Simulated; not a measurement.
**AgAu: equation of state with LDA**

Crystal: AgAu.

```
CELL_PARAMETERS angstrom
1.45759 0.84154 4.73064
-1.45759 0.84154 4.73064
0.00000 -1.68308 4.73064
ATOMIC_POSITIONS crystal
Au 0.50000 0.50000 0.50000
Ag 0.00000 0.00000 0.00000
```

The cell comes from a database or a generator and needn't be the stable form of this composition.

```yaml
Program: an electronic-structure code
Task: equation of state
Functional: LDA
Potentials_or_basis: all-electron LAPW, scalar-relativistic
Basis_error_allowed: 0.001 eV/atom
k_mesh: 11 × 11 × 11
Occupations: fermi-dirac, width 0.05 eV
Spin: no spin polarisation
```

```
Equilibrium volume                        : 16.27 Å³/atom (rough: see the caveat)
Bulk modulus at fixed shape and positions : 167 GPa (rough)
```

Energy against volume, from the lowest point:
```tsv
volume (Å³/atom)	energy (meV/atom)
16.364	0.00
16.712	5.60
17.060	17.65
17.408	35.28
17.756	57.71
18.104	84.29
18.453	114.41
```

All runs of the series together: 14 min on 1 thread of Intel(R) Xeon(R) Processor @ 2.50GHz (Skylake/Cascade Lake), with other jobs on the host.

Caveat: the minimum lies near or beyond the end of the volumes run; the cell was scaled at fixed shape and fractional positions, which overstates the stiffness of a crystal with free parameters, most of all of layers and chains. The run has no spin-orbit coupling, so splittings on Au are missing.
